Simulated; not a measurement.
# SnS (Fm-3m): a series of runs

One crystal, SnS, is run at these levels: PBEsol, PBE; tasks: elastic constants, Born charges, band structure.

All numbers are computed with an electronic-structure code; they aren't measurements. Logs are shortened: lines on timing, memory, paths and dates and some standing lists are left out, and cuts for length are marked.

## 1. The structure

Symmetry: Fm-3m, No. 225, cubic system. Conventional cell: a = 5.800 Å, b = 5.800 Å, c = 5.800 Å, α = 90.00°, β = 90.00°, γ = 90.00°. Sn (site symmetry m-3m) has 6 S at 2.90 Å as nearest neighbours. S (site symmetry m-3m) is surrounded by 6 Sn at 2.90 Å.

Measurements of this composition are mostly on another form, of space group No. 62.

## 2. Elastic constants, PBEsol

The input, input.yaml:

```yaml
crystal:
  lattice:
    - [0.0, 2.9, 2.9]
    - [2.9, 0.0, 2.9]
    - [2.9, 2.9, 0.0]
  atoms:
    - { symbol: Sn, position: [0.5, 0.5, 0.5] }
    - { symbol: S, position: [0.0, 0.0, 0.0] }
hamiltonian:
  xc: pbesol
  pseudopotentials: { kind: paw }
kpoints:
  mp_grid: { grid: [6, 6, 6] }
scf:
  occupations: { method: fixed }
output:
  forces: true
  stress: true
elastic:
  mode: clamped_ion
  stencil: two_point
```

Potentials or basis: built-in PAW.

Run with:

```sh
$ dft run input.yaml --threads 2 --pin off --max-ram 5632MiB --backend cpu --events-out ev --progress --plain --runs-dir out
```

The program printed:

```text
Warning: RAYON_NUM_THREADS=2 ignored (pool sized by the plan → 2); use --threads N
Engine: dft, aarch64-unknown-linux-gnu
Pseudopotentials: kind: paw
Pseudopotential: Sn, paw, valence charge 14, recommended cutoff 420 eV (normal), Sn.paw
Pseudopotential: S, paw, valence charge 6, recommended cutoff 420 eV (normal), S.paw
Functional definition: PBEsol
  exchange = pbesol_x
  correlation = pbesol_c
Crystal: 2 atoms, lattice volume = 48.778 Å³
Basis set: ecut = 420 eV, 941 PW (Γ), exchange–correlation on 60×60×60 points (8 copies of the dense FFT grid, shifted against one another)
Bands: 14, of which v1, the nominal top of the filled ones, is band 10 counted from 1 (9 counted from 0)
Symmetry: 48 space group operations
Space group: Fm-3m (ITA 225), of the structure as read, at distance tolerance 3.7e-5 Å
k-points: 16 of 216
Non-local potential: Sn, projectors of the file, l = 0: 2, l = 1: 2, l = 2: 2, l = 3: 2
Non-local potential: S, projectors of the file, l = 0: 2, l = 1: 2, l = 2: 2
PAW form: soft (Blöchl's): semilocal exchange-correlation on the pseudo side does not see the compensation charge
PAW frozen core: Sn, regenerated for the run's functional, and the local potential with it (the file was generated under x = pbe(κ = 0.804, μ = 0.2195149727645171), c = pbe(β = 0.06672455060314922))
PAW frozen core: S, regenerated for the run's functional, and the local potential with it (the file was generated under x = pbe(κ = 0.804, μ = 0.2195149727645171), c = pbe(β = 0.06672455060314922))
PAW one-centre angular grid: Sn, 590 points (default); XC on 64 Gauss nodes
PAW one-centre angular grid: S, 110 points (default); XC on 64 Gauss nodes
Initial density: superposition of atomic densities (neutral atoms: chi_scale 0, normalization atom), corrected by the library's trained network
Initial wavefunctions: pseudopotential atomic-orbital guess
Functional: x = pbesol(κ = 0.804, μ = 0.12345679012345678), c = pbesol(β = 0.046)
SCF iter   1: F=—  HF=-6835.584232 eV  |F-HF|=—  |Δ(HF+E_count)|=         —  Δρ=5.38e-3  dr2=2.59e-2  ethr=1.77e-3  ⟨swp⟩=4.9  Hψ=1104  notcnv=0  defer=19
preconditioner: auto → none  [insulator: Δε(μ)=0.771 eV  Ē_g=17.466 eV  n_scr=14 (ndim 8)  ℏωp=23.8 eV  f_vac=0.000  ε∞_Penn≈2.9]
SCF iter   2: F=—  HF=-6835.576158 eV  |F-HF|=—  |Δ(HF+E_count)|=   8.07e-3  Δρ=2.11e-3  dr2=3.81e-3  ethr=1.30e-4  ⟨swp⟩=2.1  Hψ=460  notcnv=0  defer=27
SCF iter   3: F=—  HF=-6835.574914 eV  |F-HF|=—  |Δ(HF+E_count)|=   1.24e-3  Δρ=4.89e-4  dr2=1.19e-4  ethr=1.91e-5  ⟨swp⟩=2.1  Hψ=331  notcnv=0  defer=26
SCF iter   4: F=—  HF=-6835.574912 eV  |F-HF|=—  |Δ(HF+E_count)|=   2.18e-6  Δρ=1.77e-4  dr2=8.31e-6  ethr=5.97e-7  ⟨swp⟩=2.9  Hψ=373  notcnv=0  defer=19
SCF iter   5: F=—  HF=-6835.574920 eV  |F-HF|=—  |Δ(HF+E_count)|=   8.33e-6  Δρ=5.05e-5  dr2=1.44e-6  ethr=4.15e-8  ⟨swp⟩=2.0  Hψ=377  notcnv=0  defer=1
SCF iter   6: F=—  HF=-6835.574921 eV  |F-HF|=—  |Δ(HF+E_count)|=   7.43e-7  Δρ=1.38e-5  dr2=9.99e-8  ethr=7.22e-9  ⟨swp⟩=2.1  Hψ=362  notcnv=0
SCF iter   7: F=—  HF=-6835.574921 eV  |F-HF|=—  |Δ(HF+E_count)|=   6.28e-8  Δρ=4.49e-7  dr2=6.22e-11  ethr=4.99e-10  ⟨swp⟩=2.0  Hψ=379  notcnv=0
SCF iter   8: F=—  HF=-6835.574921 eV  |F-HF|=—  |Δ(HF+E_count)|=  8.19e-11  Δρ=1.67e-7  dr2=1.15e-11  ethr=3.11e-13 (applied; sched 1.00e-12)  ⟨swp⟩=2.0  Hψ=384  notcnv=0
SCF iter   9: F=—  HF=-6835.574921 eV  |F-HF|=—  |Δ(HF+E_count)|=  7.28e-12  Δρ=2.42e-8  dr2=2.35e-13  ethr=5.75e-14 (applied; sched 1.00e-12)  ⟨swp⟩=2.1  Hψ=374  notcnv=0
SCF iter  10: F=-6835.574921 eV  HF=-6835.574921 eV  |F-HF|=2.73e-12  |Δ(HF+E_count)|=    0.00e0  Δρ=2.80e-9  dr2=2.91e-15  ethr=1.00e-12  ⟨swp⟩=5.6  Hψ=1036  notcnv=0
SCF 1 converged in 10 iterations: F = -6835.574921 eV  dr2 = 2.91e-15
Crystal: 2 atoms, lattice volume = 48.680 Å³
Symmetry: 16 space group operations
k-points: 30 of 216
Initial density: handed on by an earlier stage of this run
Initial wavefunctions: those handed on with the density
iter 1 solved again at ethr=3.13e-8 eV; its pass at ethr=3.10e-3 eV (dr2=6.27e-6 eV) is discarded
SCF iter   1: F=—  HF=-6835.576165 eV  |F-HF|=—  |Δ(HF+E_count)|=         —  Δρ=8.29e-5  dr2=4.89e-6  ethr=3.13e-8  ⟨swp⟩=3.0  Hψ=2489  notcnv=0  defer=56
preconditioner: auto → none  [insulator: Δε(μ)=0.724 eV  Ē_g=17.504 eV  n_scr=14 (ndim 8)  ℏωp=23.8 eV  f_vac=0.000  ε∞_Penn≈2.8]
SCF iter   2: F=—  HF=-6835.576166 eV  |F-HF|=—  |Δ(HF+E_count)|=   8.50e-7  Δρ=3.60e-5  dr2=7.97e-7  ethr=2.45e-8  ⟨swp⟩=2.2  Hψ=539  notcnv=0  defer=28
SCF iter   3: F=—  HF=-6835.576167 eV  |F-HF|=—  |Δ(HF+E_count)|=   6.07e-7  Δρ=1.63e-5  dr2=2.04e-7  ethr=3.98e-9  ⟨swp⟩=2.0  Hψ=570  notcnv=0  defer=9
SCF iter   4: F=—  HF=-6835.576167 eV  |F-HF|=—  |Δ(HF+E_count)|=   4.28e-8  Δρ=2.73e-6  dr2=2.89e-9  ethr=1.02e-9  ⟨swp⟩=2.1  Hψ=520  notcnv=0  defer=9
SCF iter   5: F=—  HF=-6835.576167 eV  |F-HF|=—  |Δ(HF+E_count)|=   1.38e-9  Δρ=5.07e-7  dr2=1.14e-10  ethr=1.44e-11  ⟨swp⟩=2.5  Hψ=659  notcnv=0  defer=9
SCF iter   6: F=—  HF=-6835.576167 eV  |F-HF|=—  |Δ(HF+E_count)|=  1.46e-11  Δρ=9.48e-8  dr2=2.46e-12  ethr=5.71e-13 (applied; sched 1.00e-12)  ⟨swp⟩=2.1  Hψ=704  notcnv=0  defer=9
SCF iter   7: F=-6835.576167 eV  HF=-6835.576167 eV  |F-HF|=0.00e0  |Δ(HF+E_count)|=  9.09e-13  Δρ=1.28e-8  dr2=6.98e-14  ethr=1.00e-12  ⟨swp⟩=3.5  Hψ=1721  notcnv=0
SCF 2 converged in 7 iterations: F = -6835.576167 eV  dr2 = 6.98e-14
Crystal: 2 atoms, lattice volume = 48.876 Å³
iter 1 solved again at ethr=2.67e-12 eV; its pass at ethr=3.10e-3 eV (dr2=5.35e-10 eV) is discarded
SCF iter   1: F=—  HF=-6835.573508 eV  |F-HF|=—  |Δ(HF+E_count)|=         —  Δρ=1.84e-6  dr2=6.95e-10  ethr=2.67e-12  ⟨swp⟩=3.1  Hψ=2535  notcnv=0  defer=31
preconditioner: auto → none  [insulator: Δε(μ)=0.704 eV  Ē_g=17.490 eV  n_scr=14 (ndim 8)  ℏωp=23.8 eV  f_vac=0.000  ε∞_Penn≈2.8]
SCF iter   2: F=—  HF=-6835.573509 eV  |F-HF|=—  |Δ(HF+E_count)|=   1.91e-6  Δρ=9.47e-7  dr2=2.02e-10  ethr=2.67e-12  ⟨swp⟩=2.0  Hψ=570  notcnv=0  defer=31
SCF iter   3: F=—  HF=-6835.573509 eV  |F-HF|=—  |Δ(HF+E_count)|=  4.39e-10  Δρ=5.36e-7  dr2=2.23e-11  ethr=1.01e-12  ⟨swp⟩=2.0  Hψ=516  notcnv=0  defer=31
SCF iter   4: F=—  HF=-6835.573509 eV  |F-HF|=—  |Δ(HF+E_count)|=  3.24e-10  Δρ=1.30e-7  dr2=1.52e-12  ethr=1.12e-13 (applied; sched 1.00e-12)  ⟨swp⟩=2.0  Hψ=570  notcnv=0  defer=31
SCF iter   5: F=-6835.573509 eV  HF=-6835.573509 eV  |F-HF|=3.64e-12  |Δ(HF+E_count)|=  1.82e-11  Δρ=1.65e-8  dr2=3.19e-14  ethr=1.00e-12  ⟨swp⟩=3.0  Hψ=1542  notcnv=0
SCF 3 converged in 5 iterations: F = -6835.573509 eV  dr2 = 3.19e-14
Symmetry: 8 space group operations
k-points: 46 of 216
iter 1 solved again at ethr=3.13e-9 eV; its pass at ethr=3.10e-3 eV (dr2=6.25e-7 eV) is discarded
SCF iter   1: F=—  HF=-6835.574905 eV  |F-HF|=—  |Δ(HF+E_count)|=         —  Δρ=2.96e-5  dr2=3.97e-7  ethr=3.13e-9  ⟨swp⟩=3.0  Hψ=3800  notcnv=0  defer=61
preconditioner: auto → none  [insulator: Δε(μ)=0.704 eV  Ē_g=17.497 eV  n_scr=14 (ndim 8)  ℏωp=23.8 eV  f_vac=0.000  ε∞_Penn≈2.8]
SCF iter   2: F=—  HF=-6835.574907 eV  |F-HF|=—  |Δ(HF+E_count)|=   2.05e-6  Δρ=1.42e-5  dr2=7.07e-8  ethr=1.98e-9  ⟨swp⟩=1.2  Hψ=652  notcnv=0  defer=61
SCF iter   3: F=—  HF=-6835.574907 eV  |F-HF|=—  |Δ(HF+E_count)|=   2.66e-8  Δρ=1.99e-6  dr2=1.32e-9  ethr=3.54e-10  ⟨swp⟩=2.3  Hψ=848  notcnv=0  defer=61
SCF iter   4: F=—  HF=-6835.574907 eV  |F-HF|=—  |Δ(HF+E_count)|=  9.26e-10  Δρ=7.92e-7  dr2=6.01e-10  ethr=6.58e-12  ⟨swp⟩=2.0  Hψ=872  notcnv=0  defer=61
SCF iter   5: F=—  HF=-6835.574907 eV  |F-HF|=—  |Δ(HF+E_count)|=  1.77e-10  Δρ=1.10e-7  dr2=3.56e-12  ethr=3.00e-12  ⟨swp⟩=2.0  Hψ=801  notcnv=0  defer=61
SCF iter   6: F=-6835.574907 eV  HF=-6835.574907 eV  |F-HF|=1.82e-12  |Δ(HF+E_count)|=  9.09e-13  Δρ=1.63e-8  dr2=7.39e-14  ethr=1.00e-12  ⟨swp⟩=3.5  Hψ=2614  notcnv=0
SCF 4 converged in 6 iterations: F = -6835.574907 eV  dr2 = 7.39e-14
iter 1 solved again at ethr=1.00e-12 eV; its pass at ethr=3.10e-3 eV (dr2=7.06e-11 eV) is discarded
SCF iter   1: F=—  HF=-6835.574905 eV  |F-HF|=—  |Δ(HF+E_count)|=         —  Δρ=1.22e-6  dr2=7.70e-11  ethr=1.00e-12  ⟨swp⟩=3.1  Hψ=3822  notcnv=0  defer=46
SCF iter   2: F=—  HF=-6835.574907 eV  |F-HF|=—  |Δ(HF+E_count)|=   2.04e-6  Δρ=6.25e-7  dr2=4.07e-11  ethr=3.85e-13 (applied; sched 1.00e-12)  ⟨swp⟩=2.0  Hψ=874  notcnv=0  defer=46
SCF iter   3: F=—  HF=-6835.574907 eV  |F-HF|=—  |Δ(HF+E_count)|=  4.45e-10  Δρ=3.13e-7  dr2=6.17e-12  ethr=2.04e-13 (applied; sched 1.00e-12)  ⟨swp⟩=2.0  Hψ=842  notcnv=0  defer=46
SCF iter   4: F=—  HF=-6835.574907 eV  |F-HF|=—  |Δ(HF+E_count)|=  1.66e-10  Δρ=5.47e-8  dr2=8.52e-13  ethr=3.09e-14 (applied; sched 1.00e-12)  ⟨swp⟩=2.3  Hψ=810  notcnv=0  defer=46
SCF iter   5: F=-6835.574907 eV  HF=-6835.574907 eV  |F-HF|=3.64e-12  |Δ(HF+E_count)|=  5.46e-12  Δρ=8.99e-9  dr2=9.21e-15  ethr=1.00e-12  ⟨swp⟩=3.2  Hψ=2317  notcnv=0
SCF 5 converged in 5 iterations: F = -6835.574907 eV  dr2 = 9.21e-15
SCF converged after 10 iterations
Free energy (F): -6835.574921 eV
Harris-Foulkes:  -6835.574921 eV  (|F-HF|=2.73e-12)
Internal energy: -6835.574921 eV  (E = F + TS)
E sigma→0 (E₀):  -6835.574921 eV
Fermi energy:    8.449411 eV
--- Per-component energies (eV) ---
  E_band       = -102.816081
  E_kinetic    = 290.632299
  E_local      = -1057.429260  (includes V_loc(G=0)·N_el)
  E_nonlocal   = -2.315453
  E_hartree    = 601.996162
  E_xc         = -475.833352
  E_vxc        = -184.451914  (∫ρ·V_xc dr)
  E_paw        = -4645.304263  (= ΣΔE_a)
  E_vpaw       = -353.244078  (= ΣTr[D̂ρ^β])
  E_aug_tail   = 0.000001  (compensation charges beyond the density's cutoff)
  E_ewald      = -1547.667846
  E_core_change = 0.346789  (= ΣΔE_core)
  E_smearing   = -0.000000  (= −TS)
  E_closure    = 0.000000  (closes the sum)
  Σ components = -6835.574921   (vs F -6835.574921, Δ=0.00e0)
--- Forces (eV/Å), atoms counted from 1 ---
  atom   1  Sn     0.00000000    -0.00000000    -0.00000000
  atom   2  S     -0.00000000     0.00000000     0.00000000
  max |Σ_I F_I| component: 3.73e-29 eV/Å
--- Stress (GPa, compression-positive) ---
       -2.182688       0.000000       0.000000
        0.000000      -2.182688      -0.000000
        0.000000      -0.000000      -2.182688
  P = ⅓ Tr σ = -2.1827 GPa (-21.827 kbar)
--- Band table (eV; the first three rows and the last of 16) ---
  k-point 0: bands = ["-13.0218", "-13.0218", "-13.0218", "-13.0163", "-13.0163", "-5.4896", "3.6742", "5.9335", "5.9335", "5.9335", "13.3165", "13.3165", "13.3165", "14.3830"]
  k-point 1: bands = ["-13.0211", "-13.0211", "-13.0209", "-13.0148", "-13.0148", "-5.2671", "2.5525", "5.9666", "5.9666", "6.8372", "11.7034", "11.9922", "11.9922", "14.5879"]
  k-point 2: bands = ["-13.0260", "-13.0260", "-13.0193", "-13.0054", "-13.0054", "-4.7213", "0.9700", "6.0712", "6.0712", "7.8855", "10.0043", "10.5092", "10.5092", "15.3821"]
  k-point 15: bands = ["-13.0475", "-13.0231", "-13.0110", "-13.0044", "-12.9948", "-3.9911", "1.7311", "3.0025", "3.9242", "6.5584", "11.3004", "12.2473", "13.4570", "14.8924"]
--- Elastic constants: 2 strain directions × 2 members + reference (group order 48) ---
  dense FFT box of the reference and of every strained cell: 30×30×30
  strains applied: 11, 23; error gains: componentwise 1.00 (the most a stress slope's error grows in a printed constant), spectral 1.73 (1 for all six strains in a standard setting)
  C = ∂σ_k/∂η_j (tension-positive GPa; Voigt order 11 22 33 23 13 12):
       132.514     12.766     12.766      0.000      0.000     -0.000
        12.766    132.514     12.766     -0.000      0.000      0.000
        12.766     12.766    132.514      0.000     -0.000     -0.000
        -0.000      0.000      0.000     20.351     -0.000     -0.000
        -0.000      0.000     -0.000     -0.000     20.351      0.000
        -0.000      0.000      0.000     -0.000     -0.000     20.351
  reference stress σ⁰ (GPa):      2.183      2.183      2.183      0.000     -0.000     -0.000
  C* (energy form; C + prestress term) asymmetry max|C*_kj − C*_jk| = 8.882e-15 GPa — a small one proves nothing (zero by symmetry where the batch's group is 432, −43m or m−3m); a large one is finite-difference/SCF noise where every solve meets its electron count
  moduli (Voigt/Reuss/Hill, GPa): K = 52.68/52.68/52.68   G = 36.16/27.65/31.91   E = 79.64   ν = 0.248
  mechanically stable: yes (min eigenvalue of sym C = 20.35 GPa)
  strain η (Voigt 11):  stress-route row diagonal C_11 = 132.51 GPa, energy-path curvature d²(F+E_count+ΔE)/dδ²/Ω₀ = 132.43 GPa
         δ    σ_11 (GPa)             F (eV)   n_scf  n_hpsi   n_pw
    -2.000e-3       1.9142       -6835.5761669       7    7748    962
     2.000e-3       2.4442       -6835.5735094       5    6285    966
  strain η (Voigt 23):  stress-route row diagonal C_44 = 20.35 GPa, energy-path curvature d²(F+E_count+ΔE)/dδ²/Ω₀ = 19.21 GPa
         δ    σ_23 (GPa)             F (eV)   n_scf  n_hpsi   n_pw
    -2.000e-3      -0.0407       -6835.5749073       6   10433    966
     2.000e-3       0.0407       -6835.5749073       5    9509    966
```

It took 4.3 s on 2 threads of Arm Neoverse V1, shared host; peak memory 0.34 GiB.

What came out:

- Free energy: -6835.5749 eV
- Pressure: -2.2 GPa
- Band gap on the k mesh: 0.71 eV, direct
- Clamped-ion elastic constants C11, C12, C44: 133, 13, 20 GPa
- Voigt bulk modulus: 53 GPa

Elastic tensor in Voigt notation (GPa, ions clamped, in the Cartesian axes of the cell as first typed):
```
133  13  13   0   0   0
 13 133  13   0   0   0
 13  13 133   0   0   0
  0   0   0  20   0   0
  0   0   0   0  20   0
  0   0   0   0   0  20
```

Caveat: spin-orbit coupling is left out, which moves the levels of the heavy elements; the PAW data sets come from PBE, with cores solved anew for the run's functional, which leaves a small shift of forces and pressure.

## 3. Born charges, PBEsol

Changes to input.yaml since step 2:

```diff
@@ -12,3 +12,3 @@
 kpoints:
-  mp_grid: { grid: [6, 6, 6] }
+  mp_grid: { grid: [8, 8, 8] }
 scf:
@@ -16,6 +16,4 @@
 output:
-  forces: true
-  stress: true
-elastic:
-  mode: clamped_ion
-  stencil: two_point
+  eigenvalues: true
+dielectric:
+  method: response
```

Potentials or basis: built-in PAW.

Run with:

```sh
$ dft run input.yaml --threads 2 --pin off --max-ram 5632MiB --backend cpu --events-out ev --progress --plain --runs-dir out
```

The program printed:

```text
Warning: RAYON_NUM_THREADS=2 ignored (pool sized by the plan → 2); use --threads N
[... 7 set-up lines as earlier in the session ...]
Crystal: 2 atoms, lattice volume = 48.778 Å³
Basis set: ecut = 420 eV, 941 PW (Γ), exchange–correlation on 60×60×60 points (8 copies of the dense FFT grid, shifted against one another)
Bands: 14, of which v1, the nominal top of the filled ones, is band 10 counted from 1 (9 counted from 0)
[... 1 set-up line as earlier in the session ...]
k-points: 59 of 512 (irreducible under 8 space group operations, time reversal used)
[... 10 set-up lines as earlier in the session ...]
[... 37 lines left out ...]
  E_nonlocal   = -2.375365
  E_hartree    = 602.112718
  E_xc         = -475.949981
  E_vxc        = -184.586675  (∫ρ·V_xc dr)
  E_paw        = -4645.149133  (= ΣΔE_a)
  E_vpaw       = -352.986102  (= ΣTr[D̂ρ^β])
  E_aug_tail   = 0.000001  (compensation charges beyond the density's cutoff)
  E_ewald      = -1547.667846
  E_core_change = 0.346789  (= ΣΔE_core)
  E_smearing   = -0.000000  (= −TS)
  E_closure    = 0.000000  (closes the sum)
  Σ components = -6835.558168   (vs F -6835.558168, Δ=0.00e0)
--- Band table (eV; the first three rows and the last of 59) ---
  k-point 0: bands = ["-13.0145", "-13.0145", "-13.0145", "-13.0086", "-13.0086", "-5.4738", "3.6837", "5.9494", "5.9494", "5.9494", "13.3207", "13.3207", "13.3207", "14.3885"]
  k-point 1: bands = ["-13.0140", "-13.0133", "-13.0133", "-13.0085", "-13.0085", "-5.3463", "2.9639", "5.9675", "5.9675", "6.5450", "12.2150", "12.4337", "12.4337", "14.5489"]
  k-point 2: bands = ["-13.0158", "-13.0158", "-13.0128", "-13.0028", "-13.0028", "-4.9980", "1.7305", "6.0277", "6.0277", "7.4259", "10.7783", "11.1749", "11.1749", "14.8388"]
  k-point 58: bands = ["-13.0358", "-13.0065", "-13.0065", "-13.0062", "-12.9875", "-3.9609", "1.5446", "3.4388", "3.4388", "7.4767", "10.2388", "12.9039", "12.9039", "16.1225"]
--- Dielectric response (ions clamped): 3 representative field directions + reference, inside a basis on a mesh of 5832 k-points (Σ response iterations 12) ---
  ε∞ (high-frequency dielectric tensor):
      258.923067    -0.000000    -0.000000
       -0.000000   258.923067     0.000000
       -0.000000     0.000000   258.923067
  Born effective charges Z* (e; rows j = field, columns β = displacement):
    site 0:
         6.05351   -0.00000   -0.00000
         0.00000    6.05351    0.00000
         0.00000   -0.00000    6.05351
    site 1:
        -6.05351    0.00000    0.00000
         0.00000   -6.05351   -0.00000
        -0.00000    0.00000   -6.05351
  Z* charge neutrality: 9.490e-3 e pre-enforcement
  solved inside a basis spanned on kpoints, on 18×18×18 k-points, which do not settle them: ε∞ is read to err by 3.1e4, Z* by 7.2e2 e (field_mesh: kpoints solves on kpoints); Z* is corrected for what the basis lacks
```

Run time: 79 s. Hardware: 2 threads of Arm Neoverse V1, shared host; peak memory 1.3 GiB.

What came out:

* Free energy: -6835.5582 eV
* Band gap on the k mesh: 0.66 eV, indirect (least direct gap 0.72 eV)

Levels at points of the mesh, in eV from the valence-band top:
```csv
k point,band 6,band 7,band 8,band 9,band 10,band 11,band 12,band 13,band 14
"(0.00, 0.00, 0.00)",-13.93,-4.77,-2.51,-2.51,-2.51,4.86,4.86,4.86,5.93
"(0.00, 0.00, -0.50)",-12.80,-8.23,-2.29,-2.29,0.00,0.72,1.47,1.47,8.26
"(0.00, -0.50, -0.50)",-12.45,-5.82,-5.81,-3.91,-3.91,2.97,5.51,5.51,5.57
"(-0.50, 0.00, -0.50)",-12.45,-5.82,-5.81,-3.91,-3.91,2.97,5.51,5.51,5.57
```

Caveat: spin-orbit coupling is left out, which moves the levels of the heavy elements; the PAW data sets come from PBE, with cores solved anew for the run's functional, which leaves a small shift of forces and pressure. A k mesh can miss the band edges.

[end of part 1 of 2]
